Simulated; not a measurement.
Wanted: the native input for a run.

| Quantity | Value |
| --- | --- |
| Task | relaxation of cell and atoms |
| Functional | PBEsol |
| Potentials or basis | built-in PAW |
| Cutoff | 420 eV (not typed: the program's choice for these potentials) |
| k mesh | 10 × 10 × 10 |
| Occupations | fermi-dirac, width 0.05 eV |
| Spin | collinear spin, ferromagnetic start |
| Starting moments | [0.0, 2.0, 2.0, 0.0, 0.0] μB |
| Target pressure | 10 GPa |
| Target pressure (GPa) | 10 |

Crystal: LaCo2P2.

```
CELL_PARAMETERS angstrom
-1.90019 1.90019 5.50705
1.90019 -1.90019 5.50705
1.90019 1.90019 -5.50705
ATOMIC_POSITIONS crystal
La 0.00000 0.00000 0.00000
Co 0.25000 0.75000 0.50000
Co 0.75000 0.25000 0.50000
P 0.64965 0.64965 0.00000
P 0.35035 0.35035 0.00000
```

The cell is a database's computed one.

These files were run (other wordings do the same):

input.yaml

```yaml
crystal:
  lattice:
    - [-1.9001893235, 1.9001893235, 5.5070500327]
    - [1.9001893235, -1.9001893235, 5.5070500327]
    - [1.9001893235, 1.9001893235, -5.5070500327]
  atoms:
    - { symbol: La, position: [0.0, 0.0, 0.0] }
    - { symbol: Co, position: [0.25, 0.75, 0.5], spin: 2.0 }
    - { symbol: Co, position: [0.75, 0.25, 0.5], spin: 2.0 }
    - { symbol: P, position: [0.64965091, 0.64965091, 0.0] }
    - { symbol: P, position: [0.35034909, 0.35034909, 0.0] }
hamiltonian:
  xc: pbesol
  pseudopotentials: { kind: paw }
magnetization:
  spin_polarized: true
kpoints:
  mp_grid: { grid: [10, 10, 10] }
scf:
  occupations: { method: fermi_dirac, width: 0.05 }
output:
  forces: true
  stress: true
  eigenvalues: true
relax:
  f_tol: 0.01
  max_steps: 40
  cell: { stress_tol: 0.05, p_target: 10.0 }
```

Potentials or basis: built-in PAW.

Command:

```bash
$ dft run input.yaml --threads 2 --pin off --max-ram 5632MiB --backend cpu --events-out ev --progress --plain --runs-dir out
```

It gave:

| Item | Value |
| --- | --- |
| Relaxed volume | 14.33 Å³/atom |
| Relaxed cell | a = 5.852 Å, b = 5.852 Å, c = 5.852 Å, α = 143.15°, β = 143.15°, γ = 53.10° |
| Space group after relaxing (to 0.05 Å) | I4/mmm (No. 139) |
| Energy change on relaxing (the enthalpy is what falls) | +21.6 meV/atom |
| Ionic steps | 6 |
| Pressure after relaxing | 10.0 GPa |
| Band gap on the k mesh | none (metal or under the smearing width) |
| Net moment | 0.91 μB per cell |
| Absolute moment | 1.01 μB per cell |
| Site moments | La +0.02; Co +0.42; P +0.01 μB |

Caveat: the plane-wave basis is chosen anew once the cell has moved, so the energies of steps on either side of that aren't comparable; the PAW data sets come from PBE, with cores solved anew for the run's functional, which leaves a small shift of forces and pressure.

Wall time 2.4 min on 2 threads of Intel(R) Xeon(R) Platinum 8259CL CPU @ 2.50GHz (Skylake/Cascade Lake), with other jobs on the host, peak memory 0.79 GiB.
